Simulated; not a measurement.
**Sc2CCl2: axial (c/a) deformation path**

Level of theory: DFT PBEsol, scalar-relativistic, plane waves, PAW. Cutoff 420 eV, Γ-centred 12×12×4 k-points, Gaussian smearing of 0.05 eV. No spin polarisation. Energies are free energies at this smearing, counted from the undisturbed cell; pressure is positive in compression.

Zero of the scan (as given, not relaxed at this level; it stands at -2.6 GPa, and it needn't be the usual structure):

```
CELL_PARAMETERS angstrom
3.44393 0.00000 0.00000
-1.72196 2.98253 0.00000
0.00000 0.00000 10.07122
ATOMIC_POSITIONS crystal
Sc 0.66667 0.33333 0.62214
Sc 0.33333 0.66667 0.37786
C 0.00000 0.00000 0.50000
Cl 0.66667 0.33333 0.21250
Cl 0.33333 0.66667 0.78750
```

The cell holds layers and no dispersion correction was added, so their binding is poorly described.

At fixed volume and fractional coordinates, lengths along (0.000, 0.000, 1.000) are scaled against those across it; ρ is that ratio over its starting value.

| ρ | ΔE (meV/atom) |
| --- | --- |
| 0.850 | 121.7 |
| 0.920 | 36.8 |
| 0.960 | 10.3 |
| 1.000 | 0.0 |
| 1.050 | 9.3 |
| 1.100 | 42.5 |
| 1.200 | 175.6 |

Question: Predict the pressure (GPa) at each point.

Answer:
```
    ρ  pressure (GPa)
0.850            -2.9
0.920            -2.7
0.960            -2.7
1.000            -2.6
1.050            -2.6
1.100            -2.5
1.200            -2.4
```

Time and hardware: 7 of the runs behind this (PBEsol single point; inputs of 5 atoms) took 11 to 13 s of wall time each (median 12 s), on one thread (processor not recorded). Launch command: `dft run input.yaml --threads 1 --pin off --max-ram 1228MiB --backend cpu --events-out ev --progress --plain --runs-dir out`. The program was a development build.
